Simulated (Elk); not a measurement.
# ZnS (Wurtzite-2H) (P6_3mc) in Elk: reference runs

Aim: a first look at ZnS (Wurtzite-2H) with PBEsol, on the cell as given.

All numbers are computed with Elk 11.2.3 (patched build); they aren't measurements. Logs are shortened: lines on timing, memory, paths and dates and some standing lists are left out, and cuts for length are marked.

**The experiment to reproduce.**

A printed reference work, monograph reports, for a bulk crystal of ZnS at 4 K: band gap 3.911 eV (direct).

How close the calculation comes is told below.

### 1 The structure

The structure is hexagonal, space group P6_3mc (No. 186). The conventional cell has a = 3.811 Å, b = 3.811 Å, c = 6.234 Å, α = 90.00°, β = 90.00°, γ = 120.00°. Around Zn (site symmetry 3m) lie 4 S at 2.31 to 2.40 Å. Around S (site symmetry 3m) lie 4 Zn at 2.31 to 2.40 Å.

### 2 Single point, PBEsol

The input, elk.in:

```
tasks
  0
  33
  43
  53

xctype
  22

rgkmax
  10.0

gmaxvr
  20.0

lmaxapw
  10

lmaxo
  10

nrmtscf
  1.5

nxlo
  2

lorbcnd
  .true.

nempty
  8

epspot
  1e-06

epsengy
  1e-05

maxscl
  120

stype
  3

swidth
  0.001837466

tforce
  .true.

plot3d
  0 0 0
  1 0 0
  0 1 0
  0 0 1
  20 20 32

tshift
  .false.

sppath
  './'

avec
  7.20174626095 0.00000000000 0.00000000000
  -3.60087313047 6.23689521355 0.00000000000
  0.00000000000 0.00000000000 11.78055266092

atoms
  2
  'Zn.in'
  2
  0.6666666667 0.3333333333 0.5000000000   0.000 0.000 0.000
  0.3333333333 0.6666666667 0.0000000000   0.000 0.000 0.000
  'S.in'
  2
  0.6666666667 0.3333333333 0.8850000000   0.000 0.000 0.000
  0.3333333333 0.6666666667 0.3850000000   0.000 0.000 0.000

ngridk
  8 8 5
```

The input, Zn.in:

```
 'Zn'                                       : spsymb
 'zinc'                                     : spname
  -30.0000                                  : spzn
   119233.3130                              : spmass
  0.365148E-06    2.1300    37.9880    500    : rminsp, rmt, rmaxsp, nrmt
  10                                        : nstsp
   1   0   1   2.00000  T                   : nsp, lsp, ksp, occsp, spcore
   2   0   1   2.00000  T
   2   1   1   2.00000  T
   2   1   2   4.00000  T
   3   0   1   2.00000  T
   3   1   1   2.00000  F
   3   1   2   4.00000  F
   3   2   2   4.00000  F
   3   2   3   6.00000  F
   4   0   1   2.00000  F
   1                                        : apword
    0.1500   0  F                           : apwe0, apwdm, apwve
   0                                        : nlx
   5                                        : nlorb
   0   2                                    : lorbl, lorbord
    0.1500   0  F                           : lorbe0, lorbdm, lorbve
    0.1500   1  F
   1   2                                    : lorbl, lorbord
    0.1500   0  F                           : lorbe0, lorbdm, lorbve
    0.1500   1  F
   2   2                                    : lorbl, lorbord
    0.1500   0  F                           : lorbe0, lorbdm, lorbve
    0.1500   1  F
   1   2                                    : lorbl, lorbord
    0.1500   0  F                           : lorbe0, lorbdm, lorbve
   -3.0221   0  T
   2   2                                    : lorbl, lorbord
    0.1500   0  F                           : lorbe0, lorbdm, lorbve
   -0.3778   0  T
```

The input, S.in:

```
 'S'                                        : spsymb
 'sulphur'                                  : spname
  -16.0000                                  : spzn
   58450.91931                              : spmass
  0.500000E-06    1.9500    35.5775    400    : rminsp, rmt, rmaxsp, nrmt
   7                                        : nstsp
   1   0   1   2.00000  T                   : nsp, lsp, ksp, occsp, spcore
   2   0   1   2.00000  T
   2   1   1   2.00000  T
   2   1   2   4.00000  T
   3   0   1   2.00000  F
   3   1   1   2.00000  F
   3   1   2   2.00000  F
   1                                        : apword
    0.1500   0  F                           : apwe0, apwdm, apwve
   0                                        : nlx
  4    : nlorb
   0   2                                    : lorbl, lorbord
    0.1500   0  F                           : lorbe0, lorbdm, lorbve
    0.1500   1  F
   1   2                                    : lorbl, lorbord
    0.1500   0  F                           : lorbe0, lorbdm, lorbve
    0.1500   1  F
   0   2                                    : lorbl, lorbord
    0.1500   0  F                           : lorbe0, lorbdm, lorbve
   -0.6346   0  T
   2   2
    0.3000   0  F
    0.3000   1  F
```

Potentials or basis: APW+lo converged.

Command:

```
> OMP_NUM_THREADS=8 elk
```

INFO.OUT:

```text
┌─────────────────────────┐
│ Elk code version 11.2.3 │
└─────────────────────────┘

All units are atomic (Hartree, Bohr, etc.)

┌─────────────────────────────────────────────────┐
│ Ground-state run starting from atomic densities │
└─────────────────────────────────────────────────┘

Lattice vectors :
   7.201746261       0.000000000       0.000000000
  -3.600873130       6.236895214       0.000000000
   0.000000000       0.000000000       11.78055266

Reciprocal lattice vectors :
  0.8724530245      0.5037109886      -0.000000000
   0.000000000       1.007421977       0.000000000
   0.000000000      -0.000000000      0.5333523382

Unit cell volume      :    529.1416269
Brillouin zone volume :   0.4687784911

Muffin-tin inner radius fraction :   0.1000000000E-01

Nuclei treated as point charges

Species : 1 (Zn)
 parameters loaded from : Zn.in
 name : zinc
 nuclear charge    :   -30.00000000
 electronic charge :    30.00000000
 atomic mass :    119233.3130
 muffin-tin radius :    2.130000000
 number of radial points in muffin-tin :    749
 inner part over the whole radius :   0.9893677042E-02
 number on inner part of muffin-tin    :    533
 approximate nuclear radius :   0.7484757725E-04
 number of mesh points to nuclear radius :    269
 atomic positions (lattice), magnetic fields (Cartesian) :
  1 :   0.66666667  0.33333333  0.50000000    0.00000000  0.00000000  0.00000000
  2 :   0.33333333  0.66666667  0.00000000    0.00000000  0.00000000  0.00000000

Species : 2 (S)
 parameters loaded from : S.in
 name : sulphur
 nuclear charge    :   -16.00000000
 electronic charge :    16.00000000
 atomic mass :    58450.91931
 muffin-tin radius :    1.950000000
 number of radial points in muffin-tin :    597
 inner part over the whole radius :   0.9778921486E-02
 number on inner part of muffin-tin    :    420
 approximate nuclear radius :   0.6195814986E-04
 number of mesh points to nuclear radius :    201
 atomic positions (lattice), magnetic fields (Cartesian) :
  1 :   0.66666667  0.33333333  0.88500000    0.00000000  0.00000000  0.00000000
  2 :   0.33333333  0.66666667  0.38500000    0.00000000  0.00000000  0.00000000

Total number of atoms per unit cell :    4
Total muffin-tin volume :    143.0762725
 ratio of muffin-tin to unit cell volume :   0.2703931522

Spin treatment :
 spin-unpolarised

Number of Bravais lattice symmetries :   24
Number of crystal symmetries         :   12
Crystal has no inversion symmetry
Complex Hermitian eigensolver will be used

k-point grid :      8     8     5
k-point offset :    0.000000000       0.000000000       0.000000000
k-point set is reduced with full crystal symmetry group
Total number of k-points :       50

Muffin-tin radius times maximum |G+k| :    10.00000000
 using average radius
Maximum |G+k| for APW functions       :    4.901960784
Maximum (1/2)|G+k|²                   :    12.01460977
Maximum |G| for potential and density :    20.00000000
Constant for pseudocharge density :   11
 order of it for each species :   18  18
 order of it for pair densities of each species (exact exchange by exxq0 0: 22) :   18  17
Radial integration step length :    1

G-vector grid sizes :     48    48    75
Number of G-vectors :    71379

Maximum angular momentum used for
 APW functions            :   10
 outer part of muffin-tin :   10
 inner part of muffin-tin :    2

Total nuclear charge    :   -92.00000000
Total core charge       :    44.00000000
Total valence charge    :    48.00000000
Total excess charge     :    0.000000000
Total electronic charge :    92.00000000

Effective Wigner radius, rₛ :    1.111471925

Number of empty states         :     32
Total number of valence states :     57
Total number of core states    :     44

Conduction state local-orbitals added automatically
Third-order local-orbitals added for an l without core states : F
Total number of local-orbitals :    602

Exchange-correlation functional :     22     0     0
 PBEsol, Phys. Rev. Lett. 100, 136406 (2008)
 gradient requirement :    1
 generalised gradient approximation (GGA)

Smearing type :    3
[... 16 lines left out ...]

Energies :
 Fermi                       :     0.71744845837959E-01
 sum of occupied eigenvalues :     -2509.8014380618
 electron kinetic            :      4451.2987838113
 core electron kinetic       :      4001.6018578580
 Coulomb                     :     -8648.4890741985
 Coulomb potential           :     -6712.4071414146
 nuclear-nuclear             :     -594.69344117325
 electron-nuclear            :     -9406.8705140574
 Madelung                    :     -5292.2855034912
 xc potential                :     -248.69308045843
 exchange                    :     -185.50537282933
 correlation                 :     -4.7601237443003
 electron entropic           :    -0.39570404022290E-11
 total energy                :     -4387.4557869609

Density of states at Fermi energy :   0.5490033489E-07
 (states/Hartree/unit cell)

Estimated indirect band gap :   0.8989619707E-01
 from k-point 1 to k-point 1
Estimated direct band gap   :   0.8989619707E-01
 at k-point 1

Charges :
 core                        :    44.00000000
 valence                     :    48.00000000
 interstitial                :    7.587590089
 muffin-tins (core leakage)
  species : 1 (Zn)
   atom 1                    :    28.24871466     (  0.4250298625E-03)
   atom 2                    :    28.24871466     (  0.4250298625E-03)
  species : 2 (S)
   atom 1                    :    13.95749029     (  0.3732177219E-03)
   atom 2                    :    13.95749029     (  0.3732177219E-03)
 total in muffin-tins        :    84.41240991
 total calculated charge     :    91.99840703
 total charge                :    92.00000000
 error                       :   0.1592966984E-02

┌─────────────────┐
│ Loop number : 2 │
└─────────────────┘

Energies :
 Fermi                       :     0.72592938726905E-01
 sum of occupied eigenvalues :     -2509.7985718593
 electron kinetic            :      4451.2743513241
 core electron kinetic       :      4001.4903447671
 Coulomb                     :     -8648.6479541839
 Coulomb potential           :     -6712.2987427373
 nuclear-nuclear             :     -594.69344117325
 electron-nuclear            :     -9407.2948075752
 Madelung                    :     -5292.4985828152
 xc potential                :     -248.77418044607
 exchange                    :     -185.51766362741
 correlation                 :     -4.7603647056280
 electron entropic           :    -0.39578909412840E-11
 total energy                :     -4387.6516311929

Density of states at Fermi energy :   0.5490757932E-07
 (states/Hartree/unit cell)

Estimated indirect band gap :   0.8991936600E-01
 from k-point 1 to k-point 1
Estimated direct band gap   :   0.8991936600E-01
 at k-point 1

Charges :
 core                        :    44.00000000
 valence                     :    48.00000000
 interstitial                :    7.587623054
 muffin-tins (core leakage)
  species : 1 (Zn)
   atom 1                    :    28.25316999     (  0.4244406355E-03)
   atom 2                    :    28.25316999     (  0.4244406355E-03)
  species : 2 (S)
   atom 1                    :    13.95301849     (  0.3733913686E-03)
   atom 2                    :    13.95301849     (  0.3733913686E-03)
 total in muffin-tins        :    84.41237695
 total calculated charge     :    91.99840787
 total charge                :    92.00000000
 error                       :   0.1592133552E-02

RMS change in Kohn-Sham potential (target) :   0.2454506872     (  0.1000000000E-05)
Absolute change in total energy (target)   :   0.1958442320     (  0.1000000000E-04)

[... 14 loops left out; their totals and residuals stand in TOTENERGY.OUT and RMSDVS.OUT ...]

┌──────────────────┐
│ Loop number : 17 │
└──────────────────┘

Energies :
 Fermi                       :     0.17840619864143
 sum of occupied eigenvalues :     -2503.1466348872
 electron kinetic            :      4455.2935184188
 core electron kinetic       :      4001.4046801304
 Coulomb                     :     -8651.4629581302
 Coulomb potential           :     -6708.9186810328
 nuclear-nuclear             :     -594.69344117325
 electron-nuclear            :     -9416.1484341761
 Madelung                    :     -5297.0036176137
 xc potential                :     -249.52147227316
 exchange                    :     -185.74691872852
 correlation                 :     -4.7677574428561
 electron entropic           :    -0.40002042598539E-11
 total energy                :     -4386.6841158828

Density of states at Fermi energy :   0.5565893944E-07
 (states/Hartree/unit cell)

Estimated indirect band gap :   0.7754858441E-01
 from k-point 1 to k-point 1
Estimated direct band gap   :   0.7754858441E-01
 at k-point 1

Charges :
 core                        :    44.00000000
 valence                     :    48.00000000
 interstitial                :    7.670055349
 muffin-tins (core leakage)
  species : 1 (Zn)
   atom 1                    :    28.41220036     (  0.4070026214E-03)
   atom 2                    :    28.41220036     (  0.4070026214E-03)
  species : 2 (S)
   atom 1                    :    13.75277197     (  0.3730267396E-03)
   atom 2                    :    13.75277197     (  0.3730267396E-03)
 total in muffin-tins        :    84.32994465
 total calculated charge     :    91.99844325
 total charge                :    92.00000000
 error                       :   0.1556747933E-02

RMS change in Kohn-Sham potential (target) :   0.6575574990E-08 (  0.1000000000E-05)
Absolute change in total energy (target)   :   0.3744484275E-05 (  0.1000000000E-04)

Convergence targets achieved

┌──────────────────┐
│ Loop number : 18 │
└──────────────────┘

Energies :
 Fermi                       :     0.17840619693465
 sum of occupied eigenvalues :     -2503.1466350350
 electron kinetic            :      4455.2935183205
 core electron kinetic       :      4001.4046801099
 Coulomb                     :     -8651.4629579288
 Coulomb potential           :     -6708.9186809649
 nuclear-nuclear             :     -594.69344117325
 electron-nuclear            :     -9416.1484338144
 Madelung                    :     -5297.0036174464
 xc potential                :     -249.52147239071
 exchange                    :     -185.74691871800
 correlation                 :     -4.7677574427627
 electron entropic           :    -0.40002043717992E-11
 total energy                :     -4386.6841157690

Density of states at Fermi energy :   0.5565894048E-07
 (states/Hartree/unit cell)

Estimated indirect band gap :   0.7754858349E-01
 from k-point 1 to k-point 1
Estimated direct band gap   :   0.7754858349E-01
 at k-point 1

Charges :
 core                        :    44.00000000
 valence                     :    48.00000000
 interstitial                :    7.670055345
 muffin-tins (core leakage)
  species : 1 (Zn)
   atom 1                    :    28.41220035     (  0.4070026222E-03)
   atom 2                    :    28.41220035     (  0.4070026222E-03)
  species : 2 (S)
   atom 1                    :    13.75277197     (  0.3730267399E-03)
   atom 2                    :    13.75277197     (  0.3730267399E-03)
 total in muffin-tins        :    84.32994465
 total calculated charge     :    91.99844325
 total charge                :    92.00000000
 error                       :   0.1556747935E-02

┌──────────────────────────────┐
│ Self-consistent loop stopped │
└──────────────────────────────┘

Warning : core states of species 1 leak from the muffin-tin :   0.4070026222E-03

Warning : core states of species 2 leak from the muffin-tin :   0.3730267399E-03

Wrote STATE.OUT

Warning : forces can be off the total's slope at a low rgkmax or by a GGA

Forces :
 species :    1 (Zn)
  atom :    1
   Hellmann-Feynman          :     0.00000000    0.00000000   -0.03275330
   IBS                       :    -0.00000000   -0.00000000    0.03870919
   total force               :    -0.00000000   -0.00000000    0.00595589
   total magnitude           :     0.00595589
  atom :    2
   Hellmann-Feynman          :     0.00000000   -0.00000000   -0.03275330
   IBS                       :     0.00000000    0.00000000    0.03870919
   total force               :     0.00000000    0.00000000    0.00595589
   total magnitude           :     0.00595589
 species :    2 (S)
  atom :    1
   Hellmann-Feynman          :     0.00000000   -0.00000000   -0.03196602
   IBS                       :    -0.00000000    0.00000000    0.02601014
   total force               :    -0.00000000    0.00000000   -0.00595589
   total magnitude           :     0.00595589
  atom :    2
   Hellmann-Feynman          :    -0.00000000   -0.00000000   -0.03196602
   IBS                       :     0.00000000    0.00000000    0.02601014
   total force               :     0.00000000   -0.00000000   -0.00595589
   total magnitude           :     0.00595589
```

Wall time 18 min (8 threads of Intel Xeon at 2.50GHz (Skylake/Cascade Lake), shared host); peak memory 1.5 GiB.

Results:

```
Free energy            : -119367.7558 eV
Largest force          : 0.306 eV/Å
Band gap on the k mesh : 2.11 eV, direct
```

Forces in eV/Å, atoms in the order of the input:
```
Zn   0.000  0.000  0.306
Zn   0.000  0.000  0.306
S    0.000  0.000 -0.306
S    0.000  0.000 -0.306
```

Levels at points of the mesh, in eV from the valence-band top:
```csv
k point,band 22,band 23,band 24,band 25,band 26,band 27
"(0.00, 0.00, 0.00)",-0.01,-0.01,0.00,2.11,2.88,6.18
"(0.50, 0.00, 0.00)",-2.28,-1.59,-0.99,3.48,4.16,5.04
```

Caveat: forces at this basis size can be off by some per cent; some core charge leaks from the spheres.

### 3 How close it comes

Step 2. Against the measured gap of ZnS, 3.911 eV (direct; 4 K; a printed reference work, monograph), the calculated 2.11 eV is off by -1.80 eV. The value is that of PBEsol, without temperature or zero-point motion. Semilocal functionals fall short of measured gaps as a rule.
